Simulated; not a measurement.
What does this script print? It uses an electronic-structure code, Python API.

`alas_xc.py`
```python
# -*- coding: utf-8 -*-
'''Functional comparison for AlAs (totals differ with the potentials too).'''

import dft as az
from tabulate import tabulate

xtal = (
    az.Lattice.of([4.002394, 0.0, 0.0], [-2.001197, 3.466175, 0.0], [0.0, 0.0, 6.577805])
    .atom('Al', [1 / 3, 2 / 3, 0.000683])
    .atom('Al', [2 / 3, 1 / 3, 0.500683])
    .atom('As', [1 / 3, 2 / 3, 0.375317])
    .atom('As', [2 / 3, 1 / 3, 0.875317])
)

model = (
    xtal.calculation()
    .pseudopotentials('paw')
    .basis(420)
    .kpoints(6, 6, 4, center='gamma')
    .occupations(az.OccupationsMethod.FIXED)
    .band_table()
)

rows = []
for value in ['lda', 'pbesol', 'blyp']:
    report = model.functional(value).run(threads=1).report
    rows.append((value, report['free_energy_ev'] / len(report['lattice']['sites']), report['n_iterations'], report['gap_by_band_count_ev'], report['n_kpoints']))

print(tabulate(rows, headers=['functional', 'F/atom (eV)', 'iterations', 'gap by band count (eV)', 'k-points'], floatfmt='.4f', tablefmt='simple'))
```

```console
$ python alas_xc.py
functional      F/atom (eV)    iterations    gap by band count (eV)    k-points
------------  -------------  ------------  ------------------------  ----------
lda              -2643.7349             6                    1.6545          21
pbesol           -2669.2140             6                    1.6603          21
blyp             -2704.3113             7                    1.8789          21
```

Reading the output:
- Semilocal gaps usually lie well under measured ones.
- This cell is a computed structure, which may not be the phase found in nature.
- Gaps and levels are Kohn-Sham values on a finite set of k-points, without spin-orbit coupling.
- Total energies of different functionals can't be compared; pressures, moments and gaps at this one structure can.
- By the engine's processor time: 7.4 s on 1 thread of Intel(R) Xeon(R) Processor @ 2.30GHz, on a shared host, peak memory 0.49 GiB.
